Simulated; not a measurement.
# Two inputs for LiGaSi2O6

Cell: a COD entry (perhaps calculated rather than measured), ions relaxed with PBE at fixed cell.

Space group C2/c (No. 15); a = 9.6010, b = 8.8390, c = 5.1030 Å, β = 110.70°.

```csv
site,Wyckoff,site symmetry,x,y,z
Li,4e,2,0.5000,0.7443,0.7500
Ga,4e,2,0.5000,0.3923,0.7500
Si,8f,1,0.3012,0.0910,0.7544
O9,8f,1,0.1170,0.0823,0.6415
O13,8f,1,0.3709,0.2559,0.8528
O17,8f,1,0.3602,0.0285,0.5129
```

One atom of each set is listed; the run and its k-mesh use a cell of 20 atoms with edges of 6.53, 6.53, 5.10 Å.

Reference run. Computed with an electronic-structure code: DFT, PBE, plane waves and PAW, scalar-relativistic, 420 eV cutoff, Γ-centred 3×3×4 k-points, Fermi–Dirac smearing 0.02 eV.

(1) The input is changed as follows: `total_charge`: not typed → 4; `scf.max_iter`: not typed → 100. What happens to V_zz (10²¹ V/m²) and η?

## Answers

(1) 

| site | V_zz reference | η reference | V_zz changed | η changed |
| --- | --- | --- | --- | --- |
| Li | -0.24 | 0.24 | -0.12 | 0.25 |
| Ga | -5.33 | 0.46 | -5.77 | 0.38 |
| Si | -2.22 | 0.31 | -2.05 | 0.32 |
| O9 | -6.40 | 0.69 | -2.74 | 0.89 |
| O13 | 7.96 | 0.30 | 3.76 | 0.75 |
| O17 | 8.18 | 0.34 | -4.90 | 0.71 |

The largest change of V_zz along a kept axis is on O13, from 7.96 to 3.76. In per cent, |V_zz| changes by +8 on Ga, -8 on Si, -57 to -53 on O (all sites that start above 2, bar those whose gradient vanishes or changes sign or whose main axis turns by over 40°). Where |V_zz| stays above 0.1 and the axes keep their order, η moves most on O9, from 0.69 to 0.89. On O13 V_xx and V_yy change places (or their axes turn by over 50°), so the two values of η hide a larger change. On O17 the largest principal value lies along another axis in the second run, so the two V_zz can't be compared directly. The changed cell holds a charge of +4 on a uniform background, so it isn't the neutral crystal. At these positions, which the reference run relaxed to, the changed run has forces up to 0.7 eV/Å, so its atoms aren't at their own equilibrium. The gap no longer holds the Fermi energy in the changed run, so its gradients also hang on the k-mesh and the smearing. The changed input holds a charge that the system can't hold, so its numbers aren't properties of the crystal.

On the reference run: At this cell the PBE pressure is 6 GPa (principal stresses up to 11 GPa in size), so with PBE the cell would grow if it were relaxed. With these PAW files V_zz is typically within 2 to 3 % of all-electron values, but misses above 10 % occur on Li.

Of two timed runs behind this (inputs of 20 atoms), the shorter took 4.4 s of wall time and the longer 21 s, on 4 threads of Intel Xeon 6975P-C (Granite Rapids). Launch command: `dft run input.yaml --threads 4 --pin off --max-ram 8192MiB --backend cpu --events-out ev --progress --plain --runs-dir out`. The hosts were shared with other jobs. The program was a development build.
